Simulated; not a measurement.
## Lattice vibrations of PtSe2 at Γ at 40 GPa

Computed with an electronic-structure code, DFT PBE, scalar-relativistic, plane waves, PAW. Cutoff 420 eV, 12×12×10 k-points (Γ-centred), Fermi-Dirac smearing of 0.15 eV. No spin polarisation. Phonons by linear response, acoustic sum rule imposed.

The cell, relaxed at 40 GPa:
```xyz
3
Lattice="3.6180 0.0000 0.0000 -1.8090 3.1333 0.0000 0.0000 0.0000 4.1437" Properties=species:S:1:pos:R:3 pbc="T T T"
Pt    0.0000    0.0000    0.0000
Se    0.0000    2.0888    1.2263
Se    1.8090    1.0444    2.9174
```

In a metal, frequencies and elastic constants depend on the k mesh and the smearing, soft modes and shear constants most. Spin–orbit coupling is left out, which matters for heavy elements. Other phases may be more stable at this pressure. A semilocal functional can close a gap that the real compound has.

Problem. Is this structure stable against zone-centre distortions?

Solution. Yes, at Γ: no optical mode is imaginary. Strains and other wave vectors aren't tested by this run.

Problem. List the optical modes at Γ (i marks imaginary ones).

Solution.
```
frequency (meV) degeneracy
           25.2           2
           31.4           1
           33.6           2
           35.1           1
```

Cost: 1 run of about 2.9 core-minutes, on Intel Xeon Platinum 8488C (Sapphire Rapids) (shared hosts).